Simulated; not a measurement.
**25Mg nuclear quadrupole resonance in MgZn2P2O8**

Cell: a Materials Project structure (computed, not necessarily an observed phase), atoms as given.

```
Mg Zn P O
1.0
     5.13417    0.00000    0.00000
     0.00000    8.40711    0.00000
    -4.42750    0.00000    7.64996
Mg Zn P O
2 4 4 16
Direct
  0.00000 0.00000 0.00000
  0.00000 0.50000 0.50000
  0.03609 0.36167 0.12026
  0.96391 0.63833 0.87974
  0.96391 0.86167 0.37974
  0.03609 0.13833 0.62026
  0.33720 0.69182 0.30092
  0.66280 0.30818 0.69908
  0.66280 0.19182 0.19908
  0.33720 0.80818 0.80092
  0.68245 0.69988 0.37986
  0.31755 0.30012 0.62014
  0.31755 0.19988 0.12014
  0.68245 0.80012 0.87986
  0.18202 0.85915 0.24285
  0.81798 0.14085 0.75715
  0.81798 0.35915 0.25715
  0.18202 0.64085 0.74285
  0.20657 0.57911 0.13844
  0.79343 0.42089 0.86156
  0.79343 0.07911 0.36156
  0.20657 0.92089 0.63844
  0.25841 0.62814 0.43620
  0.74159 0.37185 0.56380
  0.74159 0.12815 0.06380
  0.25841 0.87186 0.93620
```

Atom numbers follow the list; atoms alike are taken as one site, whose name carries the number of the first.

The numbers come from a DFT calculation (LDA, plane waves and PAW, scalar-relativistic, 420 eV cutoff, Γ-centred 5×3×3 k-points, Fermi–Dirac smearing 0.02 eV).

25Mg: I = 5/2, Q = 199.4 mb (year-2017 value). Static lattice, zero field.

Task: The simulated lines lie at 1.52, 2.87 MHz. What are |C_Q|, η and |V_zz| at Mg?

Result: For I = 5/2 and η = 0 the lines are 3|C_Q|/20 and twice that; η pulls their ratio below 2. Here |C_Q| = 9.66 MHz, η = 0.21 and |V_zz| = 2.00 × 10²¹ V/m². The calculation gives V_zz negative; the lines don't show the sign. The site has 6 O at 2.00–2.21 Å.

At this cell the LDA pressure is -9 GPa, so with LDA the cell would shrink if it were relaxed. The largest force is 0.5 eV/Å, so the atoms aren't at the calculated equilibrium and relaxing them would move these values.

Run time: the run behind this (26 atoms in its input) needed 85 s (wall time) on one thread of Arm Neoverse V1. The command was `dft run input.yaml --threads 1 --pin off --max-ram 2560MiB --backend cpu --events-out ev --progress --plain --runs-dir out`. The host was shared with other jobs. The program was a development build.
